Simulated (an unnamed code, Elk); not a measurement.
# ZrH: Fourier components of the all-electron density

```
Zr H
1.0
     3.24279    0.00000    0.00000
     0.00000    3.24279    0.00000
     0.00000    0.00000    4.94800
Zr H
2 2
Direct
  0.00000 0.50000 0.00000
  0.50000 0.00000 0.50000
  0.00000 0.00000 0.75000
  0.00000 0.00000 0.25000
```

Atoms are numbered in the order listed.

The cell is COD entry 1540981, as deposited and not checked against the literature; nothing was relaxed.

These are results of Elk 11.2.3 with local patches, DFT, PBE, all-electron APW+lo, Dirac cores, scalar-relativistic bands, not measurements.

Numerical set-up: a Γ-centred 7×7×5 k mesh, Fermi–Dirac smearing of 0.0272 eV, R·Kmax = 8 on the mean sphere radius, lmax = 10, no spin polarisation; the unnamed code's LAPW agrees with Elk's plain run of this crystal in finding no gap (where the two part, Elk's levels and gaps are left out).

|F| is in electrons for the cell listed above (4 atoms), for atoms at rest (no thermal factor, no anomalous dispersion); h k l refer to that cell's reciprocal vectors, one member of each set of equal d and |F|.

```json
{"h k l": "0 0 1", "count": "2", "d (Å)": "4.9480", "sin θ/λ (1/Å)": "0.101", "F modulus (e)": "0.00"}
{"h k l": "1 0 0", "count": "4", "d (Å)": "3.2428", "sin θ/λ (1/Å)": "0.154", "F modulus (e)": "1.38"}
{"h k l": "1 0 1", "count": "8", "d (Å)": "2.7122", "sin θ/λ (1/Å)": "0.184", "F modulus (e)": "63.95"}
{"h k l": "0 0 2", "count": "2", "d (Å)": "2.4740", "sin θ/λ (1/Å)": "0.202", "F modulus (e)": "61.09"}
{"h k l": "1 1 0", "count": "4", "d (Å)": "2.2930", "sin θ/λ (1/Å)": "0.218", "F modulus (e)": "59.76"}
{"h k l": "1 -1 -1", "count": "8", "d (Å)": "2.0805", "sin θ/λ (1/Å)": "0.240", "F modulus (e)": "0.00"}
{"h k l": "1 0 -2", "count": "8", "d (Å)": "1.9669", "sin θ/λ (1/Å)": "0.254", "F modulus (e)": "0.84"}
{"h k l": "1 1 2", "count": "8", "d (Å)": "1.6817", "sin θ/λ (1/Å)": "0.297", "F modulus (e)": "55.21"}
{"h k l": "0 0 3", "count": "2", "d (Å)": "1.6493", "sin θ/λ (1/Å)": "0.303", "F modulus (e)": "0.00"}
{"h k l": "2 0 0", "count": "4", "d (Å)": "1.6214", "sin θ/λ (1/Å)": "0.308", "F modulus (e)": "54.36"}
{"h k l": "0 2 -1", "count": "8", "d (Å)": "1.5408", "sin θ/λ (1/Å)": "0.325", "F modulus (e)": "0.02"}
{"h k l": "1 0 -3", "count": "8", "d (Å)": "1.4701", "sin θ/λ (1/Å)": "0.340", "F modulus (e)": "?"}
{"h k l": "2 1 0", "count": "8", "d (Å)": "1.4502", "sin θ/λ (1/Å)": "0.345", "F modulus (e)": "0.55"}
{"h k l": "1 2 1", "count": "16", "d (Å)": "1.3917", "sin θ/λ (1/Å)": "0.359", "F modulus (e)": "49.92"}
{"h k l": "2 0 2", "count": "8", "d (Å)": "1.3561", "sin θ/λ (1/Å)": "0.369", "F modulus (e)": "48.88"}
{"h k l": "1 1 3", "count": "8", "d (Å)": "1.3389", "sin θ/λ (1/Å)": "0.373", "F modulus (e)": "?"}
{"h k l": "1 2 2", "count": "16", "d (Å)": "1.2511", "sin θ/λ (1/Å)": "0.400", "F modulus (e)": "0.38"}
{"h k l": "0 0 4", "count": "2", "d (Å)": "1.2370", "sin θ/λ (1/Å)": "0.404", "F modulus (e)": "47.34"}
{"h k l": "2 0 -3", "count": "8", "d (Å)": "1.1563", "sin θ/λ (1/Å)": "0.432", "F modulus (e)": "?"}
{"h k l": "0 1 -4", "count": "8", "d (Å)": "1.1558", "sin θ/λ (1/Å)": "0.433", "F modulus (e)": "0.32"}
{"h k l": "2 -2 0", "count": "4", "d (Å)": "1.1465", "sin θ/λ (1/Å)": "0.436", "F modulus (e)": "45.36"}
{"h k l": "2 2 -1", "count": "8", "d (Å)": "1.1169", "sin θ/λ (1/Å)": "0.448", "F modulus (e)": "0.00"}
{"h k l": "2 1 -3", "count": "16", "d (Å)": "1.0891", "sin θ/λ (1/Å)": "0.459", "F modulus (e)": "43.86"}
{"h k l": "1 -1 4", "count": "8", "d (Å)": "1.0887", "sin θ/λ (1/Å)": "0.459", "F modulus (e)": "43.62"}
{"h k l": "3 0 0", "count": "4", "d (Å)": "1.0809", "sin θ/λ (1/Å)": "0.463", "F modulus (e)": "0.21"}
{"h k l": "0 3 1", "count": "8", "d (Å)": "1.0560", "sin θ/λ (1/Å)": "0.473", "F modulus (e)": "43.14"}
{"h k l": "2 2 -2", "count": "8", "d (Å)": "1.0402", "sin θ/λ (1/Å)": "0.481", "F modulus (e)": "42.51"}
{"h k l": "1 -3 0", "count": "8", "d (Å)": "1.0255", "sin θ/λ (1/Å)": "0.488", "F modulus (e)": "42.20"}
{"h k l": "3 -1 -1", "count": "16", "d (Å)": "1.0041", "sin θ/λ (1/Å)": "0.498", "F modulus (e)": "0.01"}
{"h k l": "0 3 -2", "count": "8", "d (Å)": "0.9905", "sin θ/λ (1/Å)": "0.505", "F modulus (e)": "0.15"}
```

Q: Fill in the row 1 1 3.

A: |F| = 0.00 e.

Q: Fill in the row 1 0 -3.

A: |F| = 51.29 e.

Q: Fill in the row 2 0 -3.

A: |F| = 0.09 e.

Q: What is F(000)?

A: The number of electrons in the cell, 82.

Wall time of the runs with 4 atoms in the input: unnamed code, 50 s on one thread of Arm Neoverse V1. Some hosts were shared with other jobs. The unnamed code was a development build.
